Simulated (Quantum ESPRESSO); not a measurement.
# Zn (Im-3m) in Quantum ESPRESSO: further runs

One crystal, Zn, is run at these levels: PBEsol; tasks: single point, equation of state.

All numbers are computed with Quantum ESPRESSO 7.5; they aren't measurements. Logs are shortened: lines on timing, memory, paths and dates and some standing lists are left out, and cuts for length are marked.

## Step 1: Starting point

It takes space group Im-3m (No. 229, cubic). Conventional cell: a = 3.138 Å, b = 3.138 Å, c = 3.138 Å, α = 90.00°, β = 90.00°, γ = 90.00°. Around Zn (site symmetry m-3m) lie 8 Zn at 2.72 Å.

This isn't the form of Zn at room conditions, which is hcp.

## Step 2: Single point, PBEsol, 14.52 Å³/atom

Input file pw.in:

```
&CONTROL
  calculation = 'scf'
  prefix = 'pwscf'
  outdir = './tmp'
  pseudo_dir = './pseudo'
  tstress = .true.
  disk_io = 'nowf'
/
&SYSTEM
  ibrav = 0
  nat = 1
  ntyp = 1
  ecutwfc = 56
  ecutrho = 448
  nbnd = 16
  occupations = 'smearing'
  smearing = 'fd'
  degauss = 0.00367493
/
&ELECTRONS
  conv_thr = 2d-10
  electron_maxstep = 120
  mixing_beta = 0.5
/
ATOMIC_SPECIES
Zn    65.3800 zn_pbesol_v1.uspp.F.UPF
CELL_PARAMETERS angstrom
  -1.5370068493    1.5370068493    1.5370068493
   1.5370068493   -1.5370068493    1.5370068493
   1.5370068493    1.5370068493   -1.5370068493
ATOMIC_POSITIONS crystal
Zn     0.0000000000    0.0000000000    0.0000000000
K_POINTS automatic
12 12 12 0 0 0
```

Potentials or basis: GBRV 1.5 PBEsol.

On the command line:

```console
OMP_NUM_THREADS=1 mpirun -n 2 pw.x -nk 2 -in pw.in > pw.out
```

pw.out:

```text
This program is part of the open-source Quantum ESPRESSO suite
     for quantum simulation of materials; please cite
         "P. Giannozzi et al., J. Phys.:Condens. Matter 21 395502 (2009);
         "P. Giannozzi et al., J. Phys.:Condens. Matter 29 465901 (2017);
         "P. Giannozzi et al., J. Chem. Phys. 152 154105 (2020);
     in publications or presentations arising from this work. More details at

     Message from routine setup:
     using ibrav=0 with symmetry is DISCOURAGED, use correct ibrav instead

     K-points division:     npool     =       2
     Subspace diagonalization in iterative solution of the eigenvalue problem:
     a serial algorithm will be used

     G-vector sticks info
     --------------------
     sticks:   dense  smooth     PW     G-vecs:    dense   smooth      PW
     Sum         841     415    169                15683     5473    1409

     Using Slab Decomposition

     bravais-lattice index     =            0
     lattice parameter (alat)  =       5.0308  a.u.
     unit-cell volume          =      98.0131 (a.u.)^3
     number of atoms/cell      =            1
     number of atomic types    =            1
     number of electrons       =        20.00
     number of Kohn-Sham states=           16
     kinetic-energy cutoff     =      56.0000  Ry
     charge density cutoff     =     448.0000  Ry
     scf convergence threshold =      2.0E-10
     mixing beta               =       0.5000
     number of iterations used =            8  plain     mixing
     Exchange-correlation= SLA  PW   PSX  PSC
                           (   1   4  10   8   0   0   0)

     celldm(1)=   5.030780  celldm(2)=   0.000000  celldm(3)=   0.000000
     celldm(4)=   0.000000  celldm(5)=   0.000000  celldm(6)=   0.000000

     crystal axes: (cart. coord. in units of alat)
               a(1) = (  -0.577350   0.577350   0.577350 )
               a(2) = (   0.577350  -0.577350   0.577350 )
               a(3) = (   0.577350   0.577350  -0.577350 )

     reciprocal axes: (cart. coord. in units 2 pi/alat)
               b(1) = ( -0.000000  0.866025  0.866025 )
               b(2) = (  0.866025 -0.000000  0.866025 )
               b(3) = (  0.866025  0.866025  0.000000 )

     PseudoPot. # 1 for Zn read from file:
     zn_pbesol_v1.uspp.F.UPF
     Pseudo is Ultrasoft, Zval = 20.0
     Generated by new atomic code, or converted to UPF format
     Using radial grid of  943 points,  6 beta functions with:
                l(1) =   0
                l(2) =   0
                l(3) =   1
                l(4) =   1
                l(5) =   2
                l(6) =   2
     Q(r) pseudized with  8 coefficients,  rinner =    1.100   1.100   1.100
                                                       1.100   1.100

     atomic species   valence    mass     pseudopotential
     Zn               20.00    65.38000     Zn( 1.00)

     48 Sym. Ops., with inversion, found

   Cartesian axes

     site n.     atom                  positions (alat units)
         1        Zn     tau(   1) = (   0.0000000   0.0000000   0.0000000  )

     number of k points=    72  Fermi-Dirac smearing, width (Ry)=  0.0037
                       cart. coord. in units 2pi/alat
        k(    1) = (   0.0000000   0.0000000   0.0000000), wk =   0.0011574
        k(    2) = (   0.0721688   0.0721688   0.0000000), wk =   0.0138889
        k(    3) = (   0.1443376   0.1443376   0.0000000), wk =   0.0138889
        k(    4) = (   0.2165064   0.2165064   0.0000000), wk =   0.0138889
        k(    5) = (   0.2886751   0.2886751   0.0000000), wk =   0.0138889
        k(    6) = (   0.3608439   0.3608439   0.0000000), wk =   0.0138889
[... 64 lines left out ...]
        k(   71) = (  -0.8660254  -0.0721688  -0.0721688), wk =   0.0138889
        k(   72) = (  -0.8660254  -0.8660254  -0.8660254), wk =   0.0011574

     Dense  grid:    15683 G-vectors     FFT dimensions: (  36,  36,  36)

     Smooth grid:     5473 G-vectors     FFT dimensions: (  24,  24,  24)

     Initial potential from superposition of free atoms

     starting charge      19.9999, renormalised to      20.0000
     Starting wfcs are   13 randomized atomic wfcs +    3 random wfcs

     Self-consistent Calculation

     iteration #  1     ecut=    56.00 Ry     beta= 0.50
     Davidson diagonalization with overlap
     ethr =  1.00E-02,  avg # of iterations =  3.8

     Threshold (ethr) on eigenvalues was too large:
     Diagonalizing with lowered threshold

     Davidson diagonalization with overlap
     ethr =  1.90E-04,  avg # of iterations =  1.6

     total energy              =    -461.22198486 Ry
     estimated scf accuracy    <       0.03749227 Ry

     iteration #  2     ecut=    56.00 Ry     beta= 0.50
     Davidson diagonalization with overlap
     ethr =  1.87E-04,  avg # of iterations =  2.1

     total energy              =    -461.23226935 Ry
     estimated scf accuracy    <       0.01956582 Ry

     iteration #  3     ecut=    56.00 Ry     beta= 0.50
     Davidson diagonalization with overlap
     ethr =  9.78E-05,  avg # of iterations =  2.0

     total energy              =    -461.23552297 Ry
     estimated scf accuracy    <       0.00055912 Ry

     iteration #  4     ecut=    56.00 Ry     beta= 0.50
     Davidson diagonalization with overlap
     ethr =  2.80E-06,  avg # of iterations =  2.2

     total energy              =    -461.23554161 Ry
     estimated scf accuracy    <       0.00001753 Ry

     iteration #  5     ecut=    56.00 Ry     beta= 0.50
     Davidson diagonalization with overlap
     ethr =  8.77E-08,  avg # of iterations =  2.0

     total energy              =    -461.23554772 Ry
     estimated scf accuracy    <       0.00000695 Ry

     iteration #  6     ecut=    56.00 Ry     beta= 0.50
     Davidson diagonalization with overlap
     ethr =  3.47E-08,  avg # of iterations =  2.2

     total energy              =    -461.23554909 Ry
     estimated scf accuracy    <          6.6E-09 Ry

     iteration #  7     ecut=    56.00 Ry     beta= 0.50
     Davidson diagonalization with overlap
     ethr =  3.28E-11,  avg # of iterations =  2.0

     total energy              =    -461.23554910 Ry
     estimated scf accuracy    <          1.6E-09 Ry

     iteration #  8     ecut=    56.00 Ry     beta= 0.50
[... 36 lines left out ...]

  -112.1109 -66.4395 -66.4224 -66.4111   5.6383   6.0478   6.9170   6.9833
     7.3231  11.3445  13.3933  25.9889  27.2399  29.9300  31.6366  42.4171

          k = 0.1443 0.0722 0.0722 (   678 PWs)   bands (ev):

  -112.1133 -66.4172 -66.4132 -66.4121   4.0755   6.3422   6.3696   6.5699
     6.8876   6.9554  28.9813  29.0441  31.2328  34.0129  34.4185  35.6667

          k = 0.2165 0.1443 0.0722 (   681 PWs)   bands (ev):

  -112.1126 -66.4230 -66.4154 -66.4122   4.8851   6.2734   6.3907   6.8100
     6.8515   6.9808  24.7819  27.2423  29.4839  33.0136  34.6651  35.8140

          k = 0.2887 0.2165 0.0722 (   684 PWs)   bands (ev):

  -112.1119 -66.4296 -66.4184 -66.4121   5.6006   6.1859   6.6646   6.8540
     6.9763   7.3880  20.8499  25.8343  28.0638  32.0932  34.2186  36.8064

          k = 0.3608 0.2887 0.0722 (   686 PWs)   bands (ev):

  -112.1112 -66.4352 -66.4211 -66.4120   5.7249   6.1117   6.8722   6.9287
     7.0897   8.8668  17.2994  24.8412  27.0747  31.4755  33.7350  38.4345

          k = 0.4330 0.3608 0.0722 (   692 PWs)   bands (ev):

  -112.1109 -66.4385 -66.4226 -66.4120   5.7013   6.0699   6.9064   6.9436
     7.2303  10.9519  14.2849  24.3228  26.5685  31.1684  33.4853  40.3331

          k = 0.2887 0.1443 0.1443 (   686 PWs)   bands (ev):

  -112.1120 -66.4283 -66.4174 -66.4132   5.6170   6.2853   6.3296   6.8318
     6.9754   7.3874  23.0807  23.3492  28.0692  33.5664  34.4814  38.0008

          k = 0.3608 0.2165 0.1443 (   691 PWs)   bands (ev):

  -112.1113 -66.4329 -66.4205 -66.4136   5.8809   6.1952   6.5828   6.8539
     7.0189   8.6009  19.4780  22.0643  26.9720  33.1144  35.4969  38.1849

          k = 0.4330 0.2887 0.1443 (   697 PWs)   bands (ev):

  -112.1109 -66.4361 -66.4233 -66.4137   5.8605   6.1342   6.7536   6.8979
     7.0869  10.5199  16.1562  21.3400  26.2840  32.6771  36.8894  38.1098

          k = 0.5052 0.3608 0.1443 (   694 PWs)   bands (ev):

  -112.1107 -66.4372 -66.4244 -66.4137   5.8378   6.1146   6.7921   6.9119
     7.1325  12.4093  13.8129  21.0940  26.0498  32.5267  37.2467  39.0891

          k = 0.4330 0.2165 0.2165 (   689 PWs)   bands (ev):

  -112.1109 -66.4346 -66.4239 -66.4145   5.9620   6.2207   6.5595   6.8844
     7.0463  10.3751  18.4278  18.6748  26.1840  34.2285  35.3373  41.9056

          k = 0.5052 0.2887 0.2165 (   701 PWs)   bands (ev):

  -112.1106 -66.4347 -66.4270 -66.4149   5.9627   6.2226   6.5710   6.9297
     7.0550  12.6090  15.4569  18.0703  25.7755  34.3083  36.7999  39.4331

          k = 0.5774 0.2887 0.2887 (   712 PWs)   bands (ev):

  -112.1105 -66.4313 -66.4313 -66.4153   5.9917   6.3834   6.3834   6.9933
     6.9933  15.0054  15.0054  15.4903  25.6008  36.0706  36.0706  37.9051

          k = 0.1443 0.1443 0.1443 (   682 PWs)   bands (ev):

  -112.1128 -66.4223 -66.4131 -66.4131   4.7003   6.2947   6.2947   6.8230
     6.9171   6.9171  26.9189  27.1795  27.1795  36.3910  36.3910  36.4942

          k = 0.2165 0.2165 0.1443 (   689 PWs)   bands (ev):

  -112.1121 -66.4280 -66.4159 -66.4131   5.5220   6.2051   6.3136   6.8968
     6.9461   7.3025  23.0099  25.3943  25.6974  35.8318  36.3231  37.7103

          k = 0.2887 0.2887 0.1443 (   686 PWs)   bands (ev):

  -112.1115 -66.4330 -66.4193 -66.4130   5.8399   6.1247   6.6535   6.9066
     6.9680   8.4029  19.2759  24.1702  24.6205  34.9099  35.7608  39.4464
[... 178 lines left out ...]
  -112.1108 -66.4251 -66.4251 -66.4251   6.2452   6.2452   6.2452   6.9927
     6.9927  16.4135  16.5849  16.5849  16.5849  46.4242  46.4246  46.4248

          k = 0.0000 0.0000 0.4330 (   703 PWs)   bands (ev):

  -112.1110 -66.4255 -66.4226 -66.4226   6.1034   6.3813   6.6063   6.6063
     6.8153   8.3517  23.5039  23.5039  25.5043  25.9653  39.5161  39.5161

          k =-0.0000-0.0722 0.5052 (   702 PWs)   bands (ev):

  -112.1103 -66.4306 -66.4254 -66.4231   6.1326   6.2402   6.6242   6.7333
     7.0087   9.8176  20.5681  22.1955  24.8351  26.4961  36.6205  38.6241

          k = 0.0000-0.1443 0.5774 (   698 PWs)   bands (ev):

  -112.1098 -66.4350 -66.4274 -66.4227   6.0269   6.2153   6.5979   6.8098
     7.2024  11.8386  17.3174  21.3637  24.3289  28.3397  33.4582  38.0143

          k = 0.0722-0.0722 0.5774 (   691 PWs)   bands (ev):

  -112.1097 -66.4332 -66.4285 -66.4242   6.0914   6.1079   6.6658   6.8695
     7.1265  11.6042  19.5093  19.6380  25.5494  25.8760  33.2932  38.5302

          k =-0.8660-0.2165-0.2165 (   692 PWs)   bands (ev):

  -112.1096 -66.4367 -66.4281 -66.4225   5.9783   6.2147   6.5864   6.8313
     7.2784  14.0161  14.7219  21.0769  24.1582  30.6157  30.7546  37.8108

          k =-0.7939-0.1443-0.2165 (   695 PWs)   bands (ev):

  -112.1094 -66.4352 -66.4305 -66.4242   6.0007   6.0885   6.6489   6.9675
     7.2208  13.8583  16.5736  19.0522  25.3249  27.7665  30.3167  38.1994

          k =-0.7217-0.1443-0.1443 (   694 PWs)   bands (ev):

  -112.1093 -66.4336 -66.4336 -66.4244   6.0162   6.0162   6.6420   7.1402
     7.1402  16.2440  16.2440  16.4308  27.4726  27.6133  27.6133  38.0649

          k =-0.0000-0.0000 0.5774 (   707 PWs)   bands (ev):

  -112.1097 -66.4304 -66.4282 -66.4282   6.0734   6.0738   6.8522   6.8522
     7.0258  11.3550  20.8574  20.8574  23.7964  24.2970  33.1426  42.0243

          k = 0.0000-0.0722 0.6495 (   696 PWs)   bands (ev):

  -112.1092 -66.4337 -66.4303 -66.4284   5.9530   5.9898   6.8955   6.9647
     7.1781  13.3612  18.5495  20.0002  23.5500  25.0280  29.9707  41.7456

          k =-0.8660-0.1443-0.1443 (   696 PWs)   bands (ev):

  -112.1090 -66.4353 -66.4310 -66.4282   5.9057   5.9610   6.8931   7.0041
     7.2561  15.6810  15.9182  19.7033  23.4118  27.2231  27.2285  41.5509

          k =-0.7939-0.0722-0.1443 (   695 PWs)   bands (ev):

  -112.1089 -66.4343 -66.4327 -66.4291   5.8836   5.9007   6.9354   7.1220
     7.2166  15.5368  17.9906  18.0293  24.5113  24.7868  27.0418  42.0362

          k = 0.0000 0.0000 0.7217 (   691 PWs)   bands (ev):

  -112.1087 -66.4331 -66.4323 -66.4323   5.8392   5.8543   7.1148   7.1148
     7.1784  15.2716  19.1203  19.1203  22.9027  23.3511  26.8614  44.9770

          k =-0.8660-0.0722-0.0722 (   692 PWs)   bands (ev):

  -112.1086 -66.4342 -66.4331 -66.4324   5.7970   5.8041   7.1386   7.1708
     7.2398  17.4552  17.4571  18.8142  22.9421  24.2317  24.4336  45.3504

          k =-0.8660-0.8660-0.8660 (   682 PWs)   bands (ev):

  -112.1084 -66.4339 -66.4339 -66.4339   5.7514   5.7514   7.2339   7.2339
     7.2339  18.5041  18.5041  18.5041  22.4333  23.0463  23.0463  47.3455

     the Fermi energy is    14.2829 ev

!    total energy              =    -461.23554910 Ry
     estimated scf accuracy    <          5.3E-12 Ry
     smearing contrib. (-TS)   =      -0.00028160 Ry
     internal energy E=F+TS    =    -461.23526749 Ry

     The total energy is F=E-TS. E is the sum of the following terms:
     one-electron contribution =    -353.16712584 Ry
     hartree contribution      =     184.25598364 Ry
     xc contribution           =     -41.73325675 Ry
     ewald contribution        =    -250.59086855 Ry

     convergence has been achieved in   8 iterations

     Computing stress (Cartesian axis) and pressure

          total   stress  (Ry/bohr**3)                   (kbar)     P=      -14.10
  -0.00009588   0.00000000   0.00000000          -14.10        0.00        0.00
   0.00000000  -0.00009588   0.00000000            0.00      -14.10        0.00
   0.00000000   0.00000000  -0.00009588            0.00        0.00      -14.10

=------------------------------------------------------------------------------=
   JOB DONE.
=------------------------------------------------------------------------------=
```

It took 5.7 s on 2 MPI ranks of Intel Xeon Platinum 8488C (Sapphire Rapids), shared host; peak memory 0.16 GiB.

Results:

```
Free energy            : -6275.4293 eV
Pressure               : -1.4 GPa
Band gap on the k mesh : none (metal or under the smearing width)
```

## Step 3: Single point, PBEsol, 14.83 Å³/atom

Edit pw.in of step 2 so:

```diff
@@ -27,5 +27,5 @@
 CELL_PARAMETERS angstrom
-  -1.5370068493    1.5370068493    1.5370068493
-   1.5370068493   -1.5370068493    1.5370068493
-   1.5370068493    1.5370068493   -1.5370068493
+  -1.5478311978    1.5478311978    1.5478311978
+   1.5478311978   -1.5478311978    1.5478311978
+   1.5478311978    1.5478311978   -1.5478311978
 ATOMIC_POSITIONS crystal
```

Potentials or basis: GBRV 1.5 PBEsol.

On the command line:

```console
OMP_NUM_THREADS=1 mpirun -n 2 pw.x -nk 2 -in pw.in > pw.out
```

It took 4.9 s on 2 MPI ranks of Intel Xeon Platinum 8488C (Sapphire Rapids), shared host; peak memory 0.16 GiB.

It converged, with:

```yaml
Free_energy: -6275.4255 eV
Pressure: -2.9 GPa
Band_gap_on_the_k_mesh: none (metal or under the smearing width)
```

## Step 4: Single point, PBEsol, 15.14 Å³/atom

Edit pw.in of step 3 so:

```diff
@@ -27,5 +27,5 @@
 CELL_PARAMETERS angstrom
-  -1.5478311978    1.5478311978    1.5478311978
-   1.5478311978   -1.5478311978    1.5478311978
-   1.5478311978    1.5478311978   -1.5478311978
+  -1.5585062330    1.5585062330    1.5585062330
+   1.5585062330   -1.5585062330    1.5585062330
+   1.5585062330    1.5585062330   -1.5585062330
 ATOMIC_POSITIONS crystal
```

On the command line:

```console
OMP_NUM_THREADS=1 mpirun -n 2 pw.x -nk 2 -in pw.in > pw.out
```

Wall time 5.2 s (2 MPI ranks of Intel Xeon Platinum 8488C (Sapphire Rapids), shared host); peak memory 0.16 GiB.

Results (log left out):

| Property | Result |
| --- | --- |
| Free energy | -6275.4190 eV |
| Pressure | -4.1 GPa |
| Band gap on the k mesh | none (metal or under the smearing width) |

## Step 5: Single point, PBEsol, 15.45 Å³/atom

Edit pw.in of step 4 so:

```diff
@@ -27,5 +27,5 @@
 CELL_PARAMETERS angstrom
-  -1.5585062330    1.5585062330    1.5585062330
-   1.5585062330   -1.5585062330    1.5585062330
-   1.5585062330    1.5585062330   -1.5585062330
+  -1.5690370000    1.5690370000    1.5690370000
+   1.5690370000   -1.5690370000    1.5690370000
+   1.5690370000    1.5690370000   -1.5690370000
 ATOMIC_POSITIONS crystal
```

On the command line:

```console
OMP_NUM_THREADS=1 mpirun -n 2 pw.x -nk 2 -in pw.in > pw.out
```

It took 5 s on 2 MPI ranks of Intel Xeon Platinum 8488C (Sapphire Rapids), shared host; peak memory 0.16 GiB.

It converged, with:

```
Free energy            : -6275.4102 eV
Pressure               : -5.2 GPa
Band gap on the k mesh : none (metal or under the smearing width)
```

## Step 6: Single point, PBEsol, 15.76 Å³/atom

Edit pw.in of step 5 so:

```diff
@@ -27,5 +27,5 @@
 CELL_PARAMETERS angstrom
-  -1.5690370000    1.5690370000    1.5690370000
-   1.5690370000   -1.5690370000    1.5690370000
-   1.5690370000    1.5690370000   -1.5690370000
+  -1.5794282763    1.5794282763    1.5794282763
+   1.5794282763   -1.5794282763    1.5794282763
+   1.5794282763    1.5794282763   -1.5794282763
 ATOMIC_POSITIONS crystal
```

Potentials or basis: GBRV 1.5 PBEsol.

On the command line:

```console
OMP_NUM_THREADS=1 mpirun -n 2 pw.x -nk 2 -in pw.in > pw.out
```

It took 5.2 s on 2 MPI ranks of Intel Xeon Platinum 8488C (Sapphire Rapids), shared host; peak memory 0.16 GiB.

The run converged. Its results:

```yaml
Free_energy: -6275.3995 eV
Pressure: -6.2 GPa
Band_gap_on_the_k_mesh: none (metal or under the smearing width)
```

## Step 7: Single point, PBEsol, 16.07 Å³/atom

Edit pw.in of step 6 so:

```diff
@@ -27,5 +27,5 @@
 CELL_PARAMETERS angstrom
-  -1.5794282763    1.5794282763    1.5794282763
-   1.5794282763   -1.5794282763    1.5794282763
-   1.5794282763    1.5794282763   -1.5794282763
+  -1.5896845915    1.5896845915    1.5896845915
+   1.5896845915   -1.5896845915    1.5896845915
+   1.5896845915    1.5896845915   -1.5896845915
 ATOMIC_POSITIONS crystal
```

On the command line:

```console
OMP_NUM_THREADS=1 mpirun -n 2 pw.x -nk 2 -in pw.in > pw.out
```

Wall time 5.2 s (2 MPI ranks of Intel Xeon Platinum 8488C (Sapphire Rapids), shared host); peak memory 0.16 GiB.

Results (log left out):

```yaml
Free_energy: -6275.3870 eV
Pressure: -7.0 GPa
Band_gap_on_the_k_mesh: none (metal or under the smearing width)
```

## Step 8: Single point, PBEsol, 16.38 Å³/atom

Edit pw.in of step 7 so:

```diff
@@ -27,5 +27,5 @@
 CELL_PARAMETERS angstrom
-  -1.5896845915    1.5896845915    1.5896845915
-   1.5896845915   -1.5896845915    1.5896845915
-   1.5896845915    1.5896845915   -1.5896845915
+  -1.5998102441    1.5998102441    1.5998102441
+   1.5998102441   -1.5998102441    1.5998102441
+   1.5998102441    1.5998102441   -1.5998102441
 ATOMIC_POSITIONS crystal
```

On the command line:

```console
OMP_NUM_THREADS=1 mpirun -n 2 pw.x -nk 2 -in pw.in > pw.out
```

Wall time 5.5 s (2 MPI ranks of Intel Xeon Platinum 8488C (Sapphire Rapids), shared host); peak memory 0.16 GiB.

The run converged. Its results:

```yaml
Free_energy: -6275.3730 eV
Pressure: -7.8 GPa
Band_gap_on_the_k_mesh: none (metal or under the smearing width)
```

## Step 9: Equation of state, PBEsol

Potentials or basis: GBRV 1.5 PBEsol.

No new run: the results of the series are fitted here.

What came out:

* Equilibrium volume: 14.28 Å³/atom (rough: see the caveat)
* Bulk modulus: 78 GPa (rough)

Energy against volume, from the lowest point:
| volume (Å³/atom) | energy (meV/atom) |
| --- | --- |
| 14.524 | 0.00 |
| 14.833 | 3.89 |
| 15.142 | 10.37 |
| 15.451 | 19.11 |
| 15.760 | 29.85 |
| 16.069 | 42.34 |
| 16.378 | 56.32 |

Caveat: the minimum lies near or beyond the end of the volumes run.
